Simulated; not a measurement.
Relax this structure to zero stress and force, keeping its symmetry:

```xyz
6
Lattice="2.9495 -5.1190 0.0000 2.9495 5.1190 0.0000 0.0000 0.0000 5.0860" Properties=species:S:1:pos:R:3 pbc="T T T"
Cs    2.9495   -1.7558    3.8145
Cs    2.9495    1.7558    1.2715
Cu    0.0000    0.0000    2.5430
Cu    0.0000    0.0000    0.0000
O     2.9495    3.8280    3.8145
O     2.9495   -3.8280    1.2715
```

Level of theory: DFT r2SCAN, scalar-relativistic, plane waves, PAW.

Cutoff 500 eV; k points 6×6×6 on the computed 6-atom cell (Γ-centred); Gaussian smearing, width 0.02 eV; no spin polarisation.

**Question.** What does it relax to?

**Answer.** The volume rises by 0.50 Å³/atom to 26.10 Å³/atom, and the energy falls by 9.6 meV/atom. Final structure:
```cif
data_structure
_symmetry_space_group_name_H-M 'P 1'
_symmetry_Int_Tables_number 1
_cell_length_a 6.0545
_cell_length_b 6.0545
_cell_length_c 4.9819
_cell_angle_alpha 90.000
_cell_angle_beta 90.000
_cell_angle_gamma 120.974
_cell_volume 156.58
loop_
_atom_site_label
_atom_site_type_symbol
_atom_site_fract_x
_atom_site_fract_y
_atom_site_fract_z
_atom_site_occupancy
Cs1 Cs 0.68691 0.31309 0.75000 1
Cs2 Cs 0.31309 0.68691 0.25000 1
Cu1 Cu 0.00000 0.00000 0.50000 1
Cu2 Cu 0.00000 0.00000 0.00000 1
O1 O 0.12526 0.87474 0.75000 1
O2 O 0.87474 0.12526 0.25000 1
```

Cost: 1 run of about 2.6 core-minutes, on Intel Xeon Platinum 8559C (Emerald Rapids) (shared hosts).